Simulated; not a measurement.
Crystal: NbC (Niobocarbide).

```
Nb C
1.0
     0.00000    2.23455    2.23455
     2.23455    0.00000    2.23455
     2.23455    2.23455    0.00000
Nb C
1 1
Direct
  0.00000 0.00000 0.00000
  0.50000 0.50000 0.50000
```

Base run:

```yaml
Program: an electronic-structure code
Functional: PBE
Potentials_or_basis: all-electron LAPW, scalar-relativistic
Cutoff: 288 eV (chosen from the basis error)
Basis_error_allowed: 0.001 eV/atom
k_mesh: 10 × 10 × 10
Occupations: fermi-dirac, width 0.05 eV
Spin: no spin polarisation
```

Its results: pressure 3.2 GPa.

Q: After a change of settings the same cell gave: pressure -9.0 GPa. Which change was it?
A. functional from PBE to revPBE
B. functional from PBE to RPBE
C. functional from PBE to LDA
D. functional from PBE to PBEsol

A: C.

LDA binds more tightly than PBE, so the same cell stands under less pressure.

Run times: 6 timed runs behind this (inputs of 2 atoms) needed 12 to 14 s of wall time each (median 12 s), on one thread of Arm Neoverse V1. The hosts were shared, so the times are rough. The program was a development build.
